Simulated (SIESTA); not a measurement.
Crystal: WO3.

```
CELL_PARAMETERS angstrom
3.80620 0.00000 0.00000
0.00000 3.80620 0.00000
0.00000 0.00000 3.80620
ATOMIC_POSITIONS crystal
W 0.00000 0.00000 0.00000
O 0.50000 0.00000 0.00000
O 0.00000 0.50000 0.00000
O 0.00000 0.00000 0.50000
```

The cell comes from a database or a generator and needn't be the stable form of this composition.

Base run:

| Property | Result |
| --- | --- |
| Program | SIESTA 5.4.2 |
| Functional | vdW-DF-cx |
| Potentials or basis | PseudoDojo 0.4 standard (PBE files) |
| Basis | DZP (energy shift 0.003 Ry; two zetas on semicore shells) |
| Grid cutoff | 800 Ry |
| Energy shift | 0.003 Ry |
| k mesh | 7 × 7 × 7 |
| Occupations | fermi-dirac, width 0.05 eV |
| Spin | no spin polarisation |

Its results: band gap on the k mesh 0.40 eV, indirect (least direct gap 1.21 eV); pressure 8.4 GPa.

Task: The run is repeated on the same cell with these changes: functional from vdW-DF-cx to LDA; potentials or basis from PseudoDojo 0.4 standard (PBE files) to PseudoDojo 0.4 standard (LDA files). What comes out?

Result: Band gap on the k mesh 0.34 eV, indirect (least direct gap 1.18 eV); pressure 1.2 GPa.

Caveats: short orbitals over semicore shells can move pressures by several GPa; spin-orbit coupling is left out, which moves the levels of the heavy elements; the basis of atomic orbitals isn't converged, which shifts pressures, moduli and gaps; the potentials were made for another functional, which shifts forces and pressure (some runs).

A k mesh can miss the band edges.

Wall times with 4 atoms in the input: LDA band structure, 49 s on one thread of Intel Xeon Platinum 8488C (Sapphire Rapids); vdW-DF-cx band structure, 2.9 min on one thread of AMD EPYC 7R43 (Zen 3). Launch command: `siesta < WO3.fdf > WO3.out 2>&1`. The times give a sense of scale, and aren't a controlled comparison. The hosts were shared with other jobs, which can slow a run.
